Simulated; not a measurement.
Task: band-curvature effective masses by finite differences of NbTlO3, space group Pm-3m, with the DFT code, driven from Python. Give the script and its output. Settings (first run): LDA, PAW, cutoff 530 eV, 4×4×4 k-points, fixed occupations.

```
Nb Tl O
1.0
     4.10855    0.00000    0.00000
     0.00000    4.10855    0.00000
     0.00000    0.00000    4.10855
Nb Tl O
1 1 3
Direct
  0.50000 0.50000 0.50000
  0.00000 0.00000 0.00000
  0.50000 0.50000 0.00000
  0.50000 0.00000 0.50000
  0.00000 0.50000 0.50000
```

The script, `mass_nbtlo3.py`:
```python
"""Effective masses of NbTlO3 by finite differences."""

import dft as az
from ase import Atoms
import numpy as np

atoms = Atoms(
    ["Nb", "Tl", "O", "O", "O"],
    scaled_positions=[
        (0.5, 0.5, 0.5),
        (0.0, 0.0, 0.0),
        (0.5, 0.5, 0.0),
        (0.5, 0.0, 0.5),
        (0.0, 0.5, 0.5),
    ],
    cell=[
        (4.108551, 0.0, 0.0),
        (0.0, 4.108551, 0.0),
        (0.0, 0.0, 4.108551),
    ],
    pbc=True,
)
xtal = az.Crystal.from_ase(atoms)

calc = (
    xtal.calculation()
    .functional(az.Functional.LDA)
    .pseudopotentials("paw")
    .basis(530)
    .kpoints(4)
    .initial_density(normalization="atom")
    .scf(max_iterations=150, extra_bands=12)
    .occupations("fixed")
)
# find the band extrema among the mesh points first
result = calc.band_table().run()
summary = result.report
levels = np.array(summary["eigenvalues_ev"])
filled = round(summary["n_electrons"] / 2)
edges = {"top filled band": (filled - 1, levels[:, filled - 1].argmax()), "lowest empty band": (filled, levels[:, filled].argmin())}
gap = levels[:, filled].min() - levels[:, filled - 1].max()
print(f"gap on the mesh {gap:.3f} eV")
if gap <= 0.05:
    print("no gap: band-edge masses have no meaning here")
    edges = {}
reciprocal = 2 * np.pi * np.linalg.inv(result.lattice.cell_ang).T
step = 0.01  # 1/A

# m/m_e = (hbar^2/m_e) / (d2E/dk2), with hbar^2/m_e = 7.61996 eV A^2
pairs = [(0, 1), (0, 2), (1, 2)]
moves = [sign * axis for axis in np.eye(3) for sign in (-1, 1)]
moves += [s1 * np.eye(3)[i] + s2 * np.eye(3)[j] for i, j in pairs for s1 in (1, -1) for s2 in (1, -1)]
for name, (band, index) in edges.items():
    together = int(np.sum(np.abs(levels[index] - levels[index, band]) < 2e-3))
    print(name, "at k =", np.round(summary["kpoints_frac"][index], 4), f"E = {levels[index, band]:.4f} eV, degeneracy {together}")
    centre = np.array(summary["kpoints_frac"][index]) @ reciprocal
    points = [centre] + [centre + step * move for move in moves]
    table = calc.band_structure(points, intervals=1, cartesian=True).run().band_structure().channels[0].eigenvalues_ev
    if together > 1:
        level = np.flatnonzero(np.abs(levels[index] - levels[index, band]) < 2e-3)
        along = (table[1, level] + table[2, level] - 2 * table[0, level]) / step ** 2
        print("  degenerate level, no single mass tensor; masses of its branches along x:", np.round(7.61996 / along, 3), "m_e")
        continue
    e = table[:, band]
    hessian = np.diag((e[1:7:2] + e[2:7:2] - 2 * e[0]) / step ** 2)
    for (i, j), (pp, pm, mp, mm) in zip(pairs, e[7:].reshape(3, 4)):
        hessian[i, j] = hessian[j, i] = (pp - pm - mp + mm) / (4 * step ** 2)
    curvatures, axes = np.linalg.eigh(hessian)
    slope = (e[2:7:2] - e[1:7:2]) / (2 * step)
    print("  slope (eV A):", np.round(slope, 3) + 0.0, "" if np.abs(slope).max() < 0.05 else "- no extremum here, so these are local curvatures and no band-edge masses")
    for curvature, axis in zip(curvatures, axes.T):
        print(f"  principal mass {7.61996 / curvature:8.3f} m_e along", np.round(axis, 2) + 0.0)
```

Output of `python mass_nbtlo3.py`:
```text
RunWarning: iter 4: σ=0 fill of 22 bands saw a band overlap (occupied 9.6375 eV > unoccupied 9.5188 eV) — on an unconverged iterate often a transient of an unconverged empty band; one that stands at the close is told there (band_overlap_at_count); if the run fails to converge, the spectrum is likely genuinely metallic [...]
gap on the mesh 0.151 eV
top filled band at k = [ 0.   0.  -0.5] E = 10.0328 eV, degeneracy 1
  slope (eV A): [0. 0. 0.]
  principal mass   -0.239 m_e along [0. 0. 1.]
  principal mass   -0.905 m_e along [1.   0.07 0.  ]
  principal mass   -0.905 m_e along [-0.07  1.    0.  ]
lowest empty band at k = [ 0.   0.  -0.5] E = 10.1838 eV, degeneracy 1
  slope (eV A): [0. 0. 0.]
  principal mass   50.818 m_e along [ 0.  0. -1.]
  principal mass    0.281 m_e along [0.93 0.37 0.  ]
  principal mass    0.281 m_e along [ 0.37 -0.93  0.  ]
```
(Warnings from the package without file and line, shortened.)

Caveats:
- These settings explore the input space; cutoff and mesh may be short of convergence.
- Spin is left out of this run.
- Spin-orbit coupling, left out here, can change this gap by several tenths of an eV, and inverted bands can meet off the mesh.
- This cell is a computed structure, which may not be the phase found in nature.
- Gaps and levels are Kohn-Sham values on a finite set of k-points, without spin-orbit coupling.
- The masses are finite-difference curvatures at extrema found on a coarse mesh, which needn't be the true band edges; a step that is long against the gap makes them too heavy. At a valence maximum the curvature is negative (the hole mass is its size); mixed signs mark a saddle. Spin-orbit coupling is left out, and light masses scale with the Kohn-Sham gap.
- Hardware and time: 8.1 s on 1 thread of Arm Neoverse V2, with other jobs on the host, peak memory 0.41 GiB.
